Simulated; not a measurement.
Here is a calculation.

The input input.yaml:

```yaml
crystal:
  lattice:
    - [0.0, 2.904612, 2.904612]
    - [2.904612, 0.0, 2.904612]
    - [2.904612, 2.904612, 0.0]
  atoms:
    - { symbol: Hg, position: [0.0, 0.0, 0.0] }
    - { symbol: Se, position: [0.5, 0.5, 0.5] }
hamiltonian:
  xc: revpbe
  pseudopotentials: { kind: paw }
  dispersion: d4
kpoints:
  mp_grid: { grid: [8, 8, 8] }
scf:
  occupations: { method: fermi_dirac, width: 0.05 }
output:
  forces: true
  stress: true
  eigenvalues: true
relax:
  f_tol: 0.01
  max_steps: 40
  cell: { stress_tol: 0.05 }
```

Potentials or basis: built-in PAW.

Run with:

```bash
$ dft run input.yaml --threads 2 --pin off --max-ram 5632MiB --backend cpu --events-out ev --progress --plain --runs-dir out
```

Problem. Estimate the band gap on the k mesh.

Solution. None (metal or under the smearing width).

Problem. Predict the space group after relaxing (to 0.05 Å).

Solution. Fm-3m (No. 225).

Problem. What does it give for the relaxed volume?

Solution. 23.13 Å³/atom.

Problem. Estimate the relaxed cell.

Solution. a = 4.029 Å, b = 4.029 Å, c = 4.029 Å, α = 60.00°, β = 60.00°, γ = 60.00°.

Final structure:
```
Hg Se
1.0
     0.00000    2.84908    2.84908
     2.84908    0.00000    2.84908
     2.84908    2.84908    0.00000
Hg Se
1 1
Direct
  0.00000 0.00000 0.00000
  0.50000 0.50000 0.50000
```

Caveat: pairwise dispersion overbinds metals, which lowers pressure and volume; the PAW data sets come from PBE, with cores solved anew for the run's functional, which leaves a small shift of forces and pressure. Spin-orbit coupling is left out, which matters for the levels of Hg.

Time and hardware: the revPBE+D4 cell relaxation behind this (2 atoms in its input) took 6 s (wall time) on 2 threads of Arm Neoverse V1, with a peak memory of 0.34 GiB. The host was shared, so the time is rough. The program was a development build.
